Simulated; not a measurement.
Ba2SrTeO6: zone-centre modes

Method: DFT PBEsol, scalar-relativistic, plane waves, PAW. The runs took a 420 eV cutoff, a Γ-centred 6×6×6 mesh and Gaussian smearing (0.05 eV). No spin polarisation.

The starting cell (relaxed at this level; it needn't be the usual structure):

```
CELL_PARAMETERS angstrom
3.04701 1.75919 4.87135
-3.04701 1.75919 4.87135
0.00000 -3.51839 4.87135
ATOMIC_POSITIONS crystal
Ba 0.25231 0.25231 0.25231
Ba 0.74769 0.74769 0.74769
Sr 0.00000 0.00000 0.00000
Te 0.50000 0.50000 0.50000
O 0.33145 0.71746 0.22129
O 0.71746 0.22129 0.33145
O 0.22129 0.33145 0.71746
O 0.66855 0.28254 0.77871
O 0.77871 0.66855 0.28254
O 0.28254 0.77871 0.66855
```

Harmonic modes by finite displacements of 0.02 Å, without the LO–TO term.

Problem. At this geometry, is the structure stable against these modes?

Solution. Yes: no mode is imaginary beyond 10 cm⁻¹, and only the three translations lie near zero.

Problem. List the wavenumbers in cm⁻¹.

Solution. 0, 0, 0, 37, 37, 87, 92, 112, 112, 115, 115, 164, 179, 189, 189, 236, 236, 283, 346, 358, 358, 361, 379, 379, 581, 581, 611, 617, 617, 705.

Cost: 1 run of about 16 core-minutes, on Arm Neoverse V1 (shared hosts).